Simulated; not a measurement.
Crystal: PtRh.

```
Pt Rh
1.0
     1.37026    0.79112    4.47624
    -1.37026    0.79112    4.47624
     0.00000   -1.58224    4.47624
Pt Rh
1 1
Direct
  0.00000 0.00000 0.00000
  0.50000 0.50000 0.50000
```

The cell comes from a database or a generator and needn't be the stable form of this composition.

```yaml
Program: an electronic-structure code
Task: relaxation of cell and atoms
Functional: HSE03
Potentials_or_basis: built-in PAW
Cutoff: "420 eV (not typed: the program's choice for these potentials)"
k_mesh: 6 × 6 × 6
Occupations: fermi-dirac, width 0.05 eV
Spin: no spin polarisation
```

At the start: volume 14.56 Å³/atom.

Question: How do energy, volume and symmetry change on relaxing?

Answer: It ends after 5 steps and the volume is 14.33 Å³/atom (-1.6 %); space group R-3m (No. 166, to 0.05 Å).

Step by step:
| step | energy change (eV) | largest force (eV/Å) | volume (Å³) |
| --- | --- | --- | --- |
| 1 | 0.0000 | 0.0000 | 29.11 |
| 2 | -0.0081 | 0.0000 | 28.67 |
| 3 | -0.0083 | 0.0000 | 28.63 |
| 4 | -0.0083 | 0.0000 | 28.65 |
| 5 | -0.0080 | 0.0000 | 28.65 |

Final structure:
```xyz
2
Lattice="1.3679 0.7898 4.4198 -1.3679 0.7898 4.4198 0.0000 -1.5796 4.4198" Properties=species:S:1:pos:R:3 pbc="T T T"
Pt    0.0000    0.0000    0.0000
Rh    0.0000    0.0000    6.6297
```

Caveat: the k mesh is coarse (spacing up to 0.45 Å⁻¹), so the values aren't converged, least of all with exact exchange; the plane-wave basis is chosen anew once the cell has moved, so the energies of steps on either side of that aren't comparable; the PAW data sets come from PBE, with cores solved anew for the run's functional, which leaves a small shift of forces and pressure.

Cost: the HSE03 cell relaxation behind this (2 atoms in its input) took 3.2 min of wall time on one NVIDIA H100 GPU, with 2 threads of AMD EPYC 7R13 (Zen 3). The host was shared, and the program was a development build.
